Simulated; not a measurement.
# AlH3: gradients and densities at the nuclei, part 2 of 2

Aim: the electric field gradients, contact densities and, where there is spin, contact fields at the nuclei of AlH3, and how far they depend on positions and on the level of theory. The cell is a computed entry of the Materials Project. Planned: a single point, then r2SCAN.

DFT, PBE, plane-wave PAW, default files, scalar-relativistic, as far as a step names no other. The steps go on from the part before.

## Step 3: Functional r2SCAN

Input file input.yaml:

```yaml
crystal:
  lattice:
    - [5.37911882, 0.0, 0.0]
    - [0.0, 7.34038332, 0.0]
    - [0.0, 0.0, 5.74767381]
  atoms:
    - { symbol: Al, position: [0.71222231, 0.9143389, 0.0] }
    - { symbol: Al, position: [0.28777769, 0.0856611, 0.0] }
    - { symbol: Al, position: [0.21222231, 0.5856611, 0.5] }
    - { symbol: Al, position: [0.5, 0.0, 0.5] }
    - { symbol: Al, position: [0.78777769, 0.4143389, 0.5] }
    - { symbol: Al, position: [0.0, 0.5, 0.0] }
    - { symbol: H, position: [0.29722261, 0.0840336, 0.29835157] }
    - { symbol: H, position: [0.59819365, 0.13791224, 0.0] }
    - { symbol: H, position: [0.32566051, 0.80089954, 0.5] }
    - { symbol: H, position: [0.70277739, 0.9159664, 0.29835157] }
    - { symbol: H, position: [0.17433949, 0.30089954, 0.0] }
    - { symbol: H, position: [0.09819365, 0.36208776, 0.5] }
    - { symbol: H, position: [0.20277739, 0.5840336, 0.20164843] }
    - { symbol: H, position: [0.90180635, 0.63791224, 0.5] }
    - { symbol: H, position: [0.67433949, 0.19910046, 0.5] }
    - { symbol: H, position: [0.0, 0.0, 0.0] }
    - { symbol: H, position: [0.40180635, 0.86208776, 0.0] }
    - { symbol: H, position: [0.82566051, 0.69910046, 0.0] }
    - { symbol: H, position: [0.79722261, 0.4159664, 0.20164843] }
    - { symbol: H, position: [0.20277739, 0.5840336, 0.79835157] }
    - { symbol: H, position: [0.70277739, 0.9159664, 0.70164843] }
    - { symbol: H, position: [0.79722261, 0.4159664, 0.79835157] }
    - { symbol: H, position: [0.29722261, 0.0840336, 0.70164843] }
    - { symbol: H, position: [0.5, 0.5, 0.5] }
kpoints:
  mp_grid: { grid: [5, 4, 5] }
scf:
  occupations: { method: fermi_dirac, width: 0.02 }
hamiltonian:
  xc: r2scan
  pseudopotentials: { kind: paw }
output:
  forces: true
  stress: true
  populations: true
  efg:
    quadrupole_moments_barn: { Al: 0.1466, H: 0.00285783 }
    contact_densities: true
```

Run with:

```console
$ dft run input.yaml --threads 1 --pin off --max-ram 2560MiB --backend cpu --events-out ev --progress --plain --runs-dir out
```

The log of the run:

```text
Warning: RAYON_NUM_THREADS=1 ignored (pool sized by the plan → 1); use --threads N
Engine: dft, x86_64-unknown-linux-gnu
Pseudopotentials: kind: paw
Pseudopotential: Al, paw, valence charge 3, recommended cutoff 500 eV (meta_gga), Al.paw
Pseudopotential: H, paw, valence charge 1, recommended cutoff 500 eV (meta_gga), H.paw
Functional definition: r2SCAN
  parameter k0 = 0.174
  parameter k1 = 0.065
  parameter a1 = 4.9479
  exchange = r2scan_x(k0 = k0, k1 = k1, a1 = a1)
  correlation = r2scan_c
Crystal: 24 atoms, lattice volume = 226.946 Å³
Basis set: ecut = 500 eV, 5777 PW (Γ), exchange–correlation on 160×216×180 points (64 copies of the dense FFT grid, shifted against one another)
Bands: 42, of which v1, the nominal top of the filled ones, is band 18 counted from 1 (17 counted from 0)
Symmetry: 8 space group operations
Space group: Pnnm (ITA 58), of the structure as read, at distance tolerance 6.1e-5 Å
k-points: 27 of 100
Non-local potential: Al, projectors of the file, l = 0: 2, l = 1: 2, l = 2: 1
Non-local potential: H, projectors of the file, l = 0: 2, l = 1: 1
PAW form: soft (Blöchl's): semilocal exchange-correlation on the pseudo side does not see the compensation charge
PAW frozen core: Al, regenerated for the run's functional (the file was generated under x = pbe(κ = 0.804, μ = 0.2195149727645171), c = pbe(β = 0.06672455060314922))
PAW one-centre angular grid: Al, 302 points (default); XC on 160 Gauss nodes
PAW one-centre angular grid: H, 302 points (default); XC on 160 Gauss nodes
Initial density: superposition of atomic densities (neutral atoms: chi_scale 0, normalization atom), corrected by the library's trained network
Initial wavefunctions: pseudopotential atomic-orbital guess
Functional: x = r2scan, c = r2scan; τ floored in thin density (d = 2e-4 eV/Å³)
SCF iter   1: F=—  HF=-3530.733713 eV  |F-HF|=—  |Δ(HF+E_count)|=         —  Δρ=3.99e-3  dr2=3.51e-2  dr2_τ=1.02e-1  ethr=1.77e-3  ⟨swp⟩=6.3  Hψ=5916  notcnv=0  defer=227
preconditioner: auto → Resta (q_TF=auto, 2.007 Å⁻¹)  ε∞=2.6  [insulator: Δε(μ)=3.812 eV  Ē_g=11.814 eV  σ=0.020 eV  W_gap=1.00  n_scr=28 (ndim 8)  ℏωp=14.8 eV  f_vac=0.005  D(μ)=0.00/eV (n_scr^D=0)  ε∞_Penn≈2.6]
SCF iter   2: F=—  HF=-3530.774274 eV  |F-HF|=—  |Δ(HF+E_count)|=   4.06e-2  Δρ=3.39e-3  dr2=2.27e-2  dr2_τ=2.02e-4  ethr=9.76e-5  ⟨swp⟩=3.0  Hψ=2124  notcnv=0  defer=467
SCF iter   3: F=—  HF=-3530.775970 eV  |F-HF|=—  |Δ(HF+E_count)|=   1.70e-3  Δρ=7.44e-4  dr2=7.53e-4  dr2_τ=5.76e-5  ethr=6.29e-5  ⟨swp⟩=2.0  Hψ=1325  notcnv=0  defer=467
SCF iter   4: F=—  HF=-3530.776338 eV  |F-HF|=—  |Δ(HF+E_count)|=   3.68e-4  Δρ=2.93e-4  dr2=1.15e-4  dr2_τ=4.62e-6  ethr=2.09e-6  ⟨swp⟩=2.8  Hψ=1199  notcnv=0  defer=467
SCF iter   5: F=—  HF=-3530.776364 eV  |F-HF|=—  |Δ(HF+E_count)|=   2.61e-5  Δρ=2.49e-5  dr2=1.33e-6  dr2_τ=2.77e-8  ethr=3.21e-7  ⟨swp⟩=3.0  Hψ=1147  notcnv=0  defer=467
SCF iter   6: F=—  HF=-3530.776373 eV  |F-HF|=—  |Δ(HF+E_count)|=   8.83e-6  Δρ=3.89e-6  dr2=3.98e-8  dr2_τ=8.57e-10  ethr=2.78e-10  ⟨swp⟩=12.3  Hψ=7846  notcnv=0
SCF iter   7: F=-3530.776373 eV  HF=-3530.776373 eV  |F-HF|=1.31e-9  |Δ(HF+E_count)|=   4.43e-8  Δρ=6.52e-7  dr2=1.19e-9  dr2_τ=2.37e-11  ethr=1.11e-10  ⟨swp⟩=2.0  Hψ=2818  notcnv=0
SCF 1 converged in 7 iterations: F = -3530.776373 eV  dr2 = 1.19e-9
SCF converged after 7 iterations
Free energy (F): -3530.776373 eV
Harris-Foulkes:  -3530.776373 eV  (|F-HF|=1.31e-9)
Internal energy: -3530.776373 eV  (E = F + TS)
E sigma→0 (E₀):  -3530.776373 eV
Fermi energy:    2.279583 eV
--- Per-component energies (eV) ---
  E_band       = -117.462397
  E_kinetic    = 405.338058
  E_local      = -393.849902  (includes V_loc(G=0)·N_el)
  E_nonlocal   = 82.186072
  E_hartree    = 113.438536
  E_xc         = -390.218324
  E_vxc        = -422.317495  (∫ρ·V_xc dr)
  E_paw        = -2848.673353  (= ΣΔE_a)
  E_vpaw       = -33.559392  (= ΣTr[D̂ρ^β])
  E_aug_tail   = -0.008471  (compensation charges beyond the density's cutoff)
  E_vtau       = 17.871730  (kinetic-family band-sum trace: ∫τ·v_τ [+ j·A + Jᵃ·Aᵃ] dr)
  E_ewald      = -498.628340
  E_core_change = -0.360648  (= ΣΔE_core)
  E_smearing   = -0.000000  (= −TS)
  E_closure    = -0.000000  (closes the sum)
  Σ components = -3530.776373   (vs F -3530.776373, Δ=0.00e0)
--- Forces (eV/Å), atoms counted from 1 ---
  atom   1  Al     0.00693327    -0.02028762    -0.00000000
  atom   2  Al    -0.00693327     0.02028762     0.00000000
  atom   3  Al     0.00693327     0.02028762    -0.00000000
  atom   4  Al     0.00000000     0.00000000     0.00000000
  atom   5  Al    -0.00693327    -0.02028762     0.00000000
  atom   6  Al     0.00000000     0.00000000     0.00000000
  atom   7  H      0.00150044     0.00726728     0.00256658
  atom   8  H      0.01452083     0.01219952    -0.00000000
  atom   9  H     -0.01555577    -0.00665206     0.00000000
  atom  10  H     -0.00150044    -0.00726728     0.00256658
  atom  11  H      0.01555577    -0.00665206    -0.00000000
  atom  12  H      0.01452083    -0.01219952    -0.00000000
  atom  13  H     -0.00150044     0.00726728    -0.00256658
  atom  14  H     -0.01452083     0.01219952     0.00000000
  atom  15  H      0.01555577     0.00665206    -0.00000000
  atom  16  H      0.00000000    -0.00000000     0.00000000
  atom  17  H     -0.01452083    -0.01219952     0.00000000
  atom  18  H     -0.01555577     0.00665206     0.00000000
  atom  19  H      0.00150044    -0.00726728    -0.00256658
  atom  20  H     -0.00150044     0.00726728     0.00256658
  atom  21  H     -0.00150044    -0.00726728    -0.00256658
  atom  22  H      0.00150044    -0.00726728     0.00256658
  atom  23  H      0.00150044     0.00726728    -0.00256658
  atom  24  H      0.00000000     0.00000000     0.00000000
  max |Σ_I F_I| component: 1.30e-18 eV/Å
--- Stress (GPa, compression-positive) ---
        0.195712      -0.000000      -0.000000
       -0.000000       0.151729       0.000000
       -0.000000       0.000000       0.158932
  P = ⅓ Tr σ = 0.1688 GPa (1.688 kbar)
--- PAW observables at the nuclei: V_zz in 10²¹ V/m², potentials from the cell's mean, atoms counted from 1 ---
  atom   1  Al V_zz =    -0.820515   η = 0.4253   by run symmetry: allowed   C_q = -2.9085 MHz
            electrostatic potential = -1222.160268 V   contact ρ = 10063.184258 e/Å³
  atom   2  Al V_zz =    -0.820515   η = 0.4253   by run symmetry: allowed   C_q = -2.9085 MHz
            electrostatic potential = -1222.160268 V   contact ρ = 10063.184258 e/Å³
  atom   3  Al V_zz =    -0.820515   η = 0.4253   by run symmetry: allowed   C_q = -2.9085 MHz
            electrostatic potential = -1222.160268 V   contact ρ = 10063.184258 e/Å³
  atom   4  Al V_zz =    +1.014256   η = 0.1285   by run symmetry: allowed   C_q = +3.5953 MHz
            electrostatic potential = -1221.857683 V   contact ρ = 10063.427868 e/Å³
  atom   5  Al V_zz =    -0.820515   η = 0.4253   by run symmetry: allowed   C_q = -2.9085 MHz
            electrostatic potential = -1222.160268 V   contact ρ = 10063.184258 e/Å³
  atom   6  Al V_zz =    +1.014256   η = 0.1285   by run symmetry: allowed   C_q = +3.5953 MHz
            electrostatic potential = -1221.857683 V   contact ρ = 10063.427868 e/Å³
  atom   7  H  V_zz =    +1.235254   η = 0.2202   by run symmetry: allowed   C_q = +0.0854 MHz
            electrostatic potential = -38.373312 V   contact ρ = 3.122825 e/Å³
  atom   8  H  V_zz =    -0.629120   η = 0.8950   by run symmetry: allowed   C_q = -0.0435 MHz
            electrostatic potential = -38.459590 V   contact ρ = 3.055088 e/Å³
  atom   9  H  V_zz =    +1.520367   η = 0.0180   by run symmetry: allowed   C_q = +0.1051 MHz
            electrostatic potential = -38.482216 V   contact ρ = 3.146850 e/Å³
  atom  10  H  V_zz =    +1.235254   η = 0.2202   by run symmetry: allowed   C_q = +0.0854 MHz
            electrostatic potential = -38.373312 V   contact ρ = 3.122825 e/Å³
  atom  11  H  V_zz =    +1.520367   η = 0.0180   by run symmetry: allowed   C_q = +0.1051 MHz
            electrostatic potential = -38.482216 V   contact ρ = 3.146850 e/Å³
  atom  12  H  V_zz =    -0.629120   η = 0.8950   by run symmetry: allowed   C_q = -0.0435 MHz
            electrostatic potential = -38.459590 V   contact ρ = 3.055088 e/Å³
  atom  13  H  V_zz =    +1.235254   η = 0.2202   by run symmetry: allowed   C_q = +0.0854 MHz
            electrostatic potential = -38.373312 V   contact ρ = 3.122825 e/Å³
  atom  14  H  V_zz =    -0.629120   η = 0.8950   by run symmetry: allowed   C_q = -0.0435 MHz
            electrostatic potential = -38.459590 V   contact ρ = 3.055088 e/Å³
  atom  15  H  V_zz =    +1.520367   η = 0.0180   by run symmetry: allowed   C_q = +0.1051 MHz
            electrostatic potential = -38.482216 V   contact ρ = 3.146850 e/Å³
  atom  16  H  V_zz =    +1.780837   η = 0.0031   by run symmetry: allowed   C_q = +0.1231 MHz
            electrostatic potential = -38.454256 V   contact ρ = 3.241696 e/Å³
  atom  17  H  V_zz =    -0.629120   η = 0.8950   by run symmetry: allowed   C_q = -0.0435 MHz
            electrostatic potential = -38.459590 V   contact ρ = 3.055088 e/Å³
  atom  18  H  V_zz =    +1.520367   η = 0.0180   by run symmetry: allowed   C_q = +0.1051 MHz
            electrostatic potential = -38.482216 V   contact ρ = 3.146850 e/Å³
  atom  19  H  V_zz =    +1.235254   η = 0.2202   by run symmetry: allowed   C_q = +0.0854 MHz
            electrostatic potential = -38.373312 V   contact ρ = 3.122825 e/Å³
  atom  20  H  V_zz =    +1.235254   η = 0.2202   by run symmetry: allowed   C_q = +0.0854 MHz
            electrostatic potential = -38.373312 V   contact ρ = 3.122825 e/Å³
  atom  21  H  V_zz =    +1.235254   η = 0.2202   by run symmetry: allowed   C_q = +0.0854 MHz
            electrostatic potential = -38.373312 V   contact ρ = 3.122825 e/Å³
  atom  22  H  V_zz =    +1.235254   η = 0.2202   by run symmetry: allowed   C_q = +0.0854 MHz
            electrostatic potential = -38.373312 V   contact ρ = 3.122825 e/Å³
  atom  23  H  V_zz =    +1.235254   η = 0.2202   by run symmetry: allowed   C_q = +0.0854 MHz
            electrostatic potential = -38.373312 V   contact ρ = 3.122825 e/Å³
  atom  24  H  V_zz =    +1.780837   η = 0.0031   by run symmetry: allowed   C_q = +0.1231 MHz
            electrostatic potential = -38.454256 V   contact ρ = 3.241696 e/Å³
--- Band table (eV; the first three rows and the last of 27) ---
  k-point 0: bands = ["-8.7025", "-7.4344", "-5.1591", "-5.0496", "-4.5384", "-3.9474", "-3.5123", "-3.3301", "-3.0943", "-2.9893", "-2.5469", "-2.2723", "-1.4265", "-1.4137", "-1.3429", "-1.3208", "-0.9791", "-0.1660", "4.5631", "4.6490", "5.1750", "6.1148", "6.1439", "6.4249", "6.7099", "6.7918", "7.5582", "8.7491", "8.7624", "8.8442", "8.8884", "8.9333", "9.0786", "10.5506", "10.6075", "10.8242", "11.1128", "11.2053", "11.6321", "11.6943", "11.8802", "11.8974"]
  k-point 1: bands = ["-8.5439", "-7.3432", "-5.8966", "-4.9203", "-4.6619", "-4.4385", "-3.4733", "-3.0252", "-2.7189", "-2.5869", "-2.5615", "-2.2048", "-1.7877", "-1.4232", "-1.2865", "-1.2061", "-0.7084", "-0.2045", "4.8155", "4.8830", "4.9238", "5.5473", "6.1076", "6.8024", "6.9086", "7.4227", "7.7064", "8.1456", "8.5394", "8.6548", "9.0664", "9.1178", "9.1915", "9.8100", "10.1881", "10.2578", "10.4976", "11.1665", "11.3155", "11.4715", "11.7587", "12.1484"]
  k-point 2: bands = ["-8.0871", "-7.4708", "-6.3138", "-5.6941", "-4.5763", "-4.3016", "-3.2591", "-3.2204", "-3.1165", "-2.9929", "-1.8305", "-1.5567", "-1.4588", "-1.4192", "-1.1326", "-0.9697", "-0.7302", "-0.4211", "4.4880", "4.8102", "5.7392", "5.8129", "5.9680", "6.7029", "7.1027", "7.5771", "7.6455", "7.7349", "8.1100", "8.6142", "8.6290", "8.9331", "9.5243", "9.8247", "9.9885", "10.0681", "10.3288", "10.5400", "10.9586", "11.0323", "11.9408", "12.2647"]
  k-point 26: bands = ["-7.2253", "-7.2253", "-6.1762", "-6.1762", "-5.5594", "-5.5594", "-3.6916", "-3.6916", "-2.4957", "-2.4957", "-1.9299", "-1.9299", "-1.0849", "-1.0849", "-0.7775", "-0.7775", "-0.0637", "-0.0637", "4.8521", "4.8521", "6.0784", "6.0784", "6.3673", "6.3673", "7.1410", "7.1410", "7.6274", "7.6274", "8.0077", "8.0077", "9.0263", "9.0263", "9.4898", "9.4898", "10.0290", "10.0290", "10.8948", "10.8948", "11.2726", "11.2726", "12.0533", "12.0533"]
--- Löwdin populations: 24 sites ---
  site symbol       q [e]
     0     Al      2.2091
     1     Al      2.2091
     2     Al      2.2091
     3     Al      2.1612
     4     Al      2.2091
     5     Al      2.1612
     6      H      1.2401
     7      H      1.2039
     8      H      1.2745
     9      H      1.2401
    10      H      1.2745
    11      H      1.2039
    12      H      1.2401
    13      H      1.2039
    14      H      1.2745
    15      H      1.2897
    16      H      1.2039
    17      H      1.2745
    18      H      1.2401
    19      H      1.2401
    20      H      1.2401
    21      H      1.2401
    22      H      1.2401
    23      H      1.2897
  spilling = 0.011868 (of n_electrons = 36.000000)
```

Run time: 45 s. Hardware: 1 thread of AMD EPYC 7R13 (Zen 3), shared host; peak memory 0.98 GiB.

State: gap on the mesh 3.97 eV, largest force 0.021 eV/Å, pressure 0.2 GPa.

What changed since step 2 (V_zz in 10²¹ V/m²):

```tsv
site	atoms	V_zz, PBE	V_zz, r2SCAN	η, PBE	η, r2SCAN
Al1	1, 2, 3, …	-0.78	-0.82	0.55	0.43
Al4	4, 6	0.98	1.01	0.16	0.13
H7	7, 10, 13, …	1.22	1.24	0.23	0.22
H8	8, 12, 14, …	-0.63	-0.63	0.82	0.89
H9	9, 11, 15, …	1.50	1.52	0.02	0.02
H16	16, 24	1.75	1.78	0.00	0.00
```

The sizes of the gradients above 0.15 moved by 1.5 % in the median, 5 % at the site that moves most (small gradients counted from 0.15; Al1, -0.78 to -0.82). The cutoff follows the datasets, from 420 to 500 eV.

## Step 4: Spectra that follow from step 2

²⁷Al (I = 5/2, Q = 146.6 mb) at 7.05 T, Larmor frequency 78.3 MHz. Second-order quadrupolar shifts of the central transition; chemical shifts are not computed, so all sites share one zero.

```tsv
site	count	C_Q (MHz)	η	ν_Q (MHz)	δ_QIS (ppm)
Al1	4	-2.77	0.55	0.416	-8.3
Al4	2	3.48	0.16	0.522	-12.0
```

²⁷Al central transition, under fast magic-angle spinning:

kHz, intensity and a bar:
```
     -2.4          0 
     -2.3          2 #
     -2.1          2 #
     -2.0          2 #
     -1.8          3 #
     -1.7          3 #
     -1.5         16 #####
     -1.4         34 ##########
     -1.2         37 ###########
     -1.1         43 #############
     -1.0         53 ################
     -0.8         91 ###########################
     -0.7         80 ########################
     -0.5        100 ##############################
     -0.4         78 #######################
     -0.2         48 ###############
     -0.1         25 #######
      0.1          0
```

## Step 5: Outcome

The summary covers parts 1 to 2.

| quantity | value |
| --- | --- |
| state (step 2) | gap on the mesh 3.40 eV, largest force 0.151 eV/Å, pressure 2.1 GPa |
| V_zz by site, step 2 (10²¹ V/m²) | Al1 -0.78, Al4 0.98, H7 1.22, H8 -0.63, H9 1.50, H16 1.75 |
| largest C_Q in size, step 2 | 3.48 MHz, ²⁷Al at Al4 |
| step 3 (functional r2SCAN) against step 2 | 1.5 % in the median, 5 % at the site that moves most (small gradients counted from 0.15; Al1, -0.78 to -0.82) |

**Reading.** Site H16 (2 Al at 1.67 Å, angle 180°) carries the largest gradient. The atoms are not relaxed at this level (largest force 0.15 eV/Å). Going from PBE to r2SCAN moves the gradients by up to 5 % at the worst site (1.5 % in the median). At 7.05 T the ²⁷Al line of the largest coupling listed spans about 2.1 kHz under magic-angle spinning and 5.5 kHz static, from the quadrupolar part alone (no shift anisotropy).

The gaps are Kohn-Sham values of a semilocal functional, not quasiparticle or optical gaps. Such gaps usually fall short of the measured ones.
